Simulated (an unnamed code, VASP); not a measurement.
**CuAu3: VASP beside the unnamed code**

```
Cu Au
1.0
     3.98000    0.00000    0.00000
     0.00000    3.98000    0.00000
     0.00000    0.00000    3.98000
Cu Au
1 3
Direct
  0.00000 0.00000 0.00000
  0.00000 0.50000 0.50000
  0.50000 0.00000 0.50000
  0.50000 0.50000 0.00000
```

Alike in both runs: task electric field gradients; functional PBE; k mesh 9 × 9 × 9; occupations fermi-dirac, width 0.05 eV; no spin polarisation.

```csv
,VASP,unnamed code
version,VASP 6.6.1,unnamed code
potentials or method,"VASP PAW PBE potentials, release 64 (Cu, Au)","PAW with the unnamed code's default frozen-core files, scalar-relativistic"
plane-wave cutoff (eV),520,420
valence electrons in the cell,44,76
```

|  | VASP | unnamed code | unnamed code less VASP |
| --- | --- | --- | --- |
| pressure (GPa) | 7.9 | 8.1 | +0.21 |
| Vzz of the field gradient on the site that differs most (V/Å²) | -72.8 | -49.2 | +23.55 |

The functional is the same, so the differences come from potentials, cutoffs and numerics. The two sets of potentials don't hold the same shells in valence. The unnamed code warned: «gradients_without_spin_orbit».

Spin-orbit coupling is left out, which matters for the levels of Au.

Cost of the runs:

- unnamed code: 26 s of wall time on 1 thread (processor not recorded), started by `dft run input.yaml --threads 1 --pin off --max-ram 3072MiB --backend cpu --events-out ev --progress --plain --runs-dir out`.

Each run was timed once on a shared host, so it is rough. A run may also have computed things that aren't shown. The unnamed code was a development build.
